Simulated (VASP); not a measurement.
Write the native input for VASP 6.6.1 that does the following.

```
Task                   : relaxation of cell and atoms
Functional             : LDA
Potentials or basis    : VASP PAW LDA potentials, release 64 (Cu, Pd)
Cutoff                 : 600 eV
k mesh                 : 10 × 10 × 10
Occupations            : methfessel-paxton, width 0.1 eV
Spin                   : no spin polarisation
Further INCAR settings : ALGO = Normal; EDIFF = 1e-06; IBRION = 2; EDIFFG = -0.01; NSW = 90; ISIF = 3
```

The structure of Cu3Pd lies in POSCAR:

```
Cu3Pd
1.0
    3.6900000000      0.0000000000      0.0000000000
    0.0000000000      3.6900000000      0.0000000000
    0.0000000000      0.0000000000      3.6900000000
Cu Pd
3 1
Direct
    0.0000000000      0.5000000000      0.5000000000
    0.5000000000      0.0000000000      0.5000000000
    0.5000000000      0.5000000000      0.0000000000
    0.0000000000      0.0000000000      0.0000000000
```

The input as run:

INCAR

```
ALGO = Normal
EDIFF = 1E-6
EDIFFG = -0.01
ENCUT = 600
GGA = CA
IBRION = 2
ISIF = 3
ISMEAR = 1
LASPH = True
LCHARG = False
LREAL = False
LWAVE = False
NELM = 80
NSW = 90
PREC = Accurate
SIGMA = 0.1
```

KPOINTS

```
k-points
0
Gamma
  10 10 10
```

Potentials or basis: VASP PAW LDA potentials, release 64 (Cu, Pd).

Command:

```sh
$ cat potpaw_LDA.64/Cu/POTCAR potpaw_LDA.64/Pd/POTCAR > POTCAR
$ mpirun -np 1 vasp_std > vasp.out
```

Results of the run:

```json
{
  "Relaxed volume": "11.82 Å³/atom",
  "Relaxed cell": "a = 3.616 Å, b = 3.616 Å, c = 3.616 Å, α = 90.00°, β = 90.00°, γ = 90.00°",
  "Space group after relaxing (to 0.05 Å)": "Pm-3m (No. 221)",
  "Energy gained by relaxing": "25.1 meV/atom",
  "Ionic steps": "3",
  "Pressure after relaxing": "-0.1 GPa",
  "Band gap on the k mesh": "none (metal or under the smearing width)"
}
```

It took 2.2 min on 1 thread of Intel(R) Xeon(R) 6975P-C (Granite Rapids), on a shared host, peak memory 0.21 GiB.
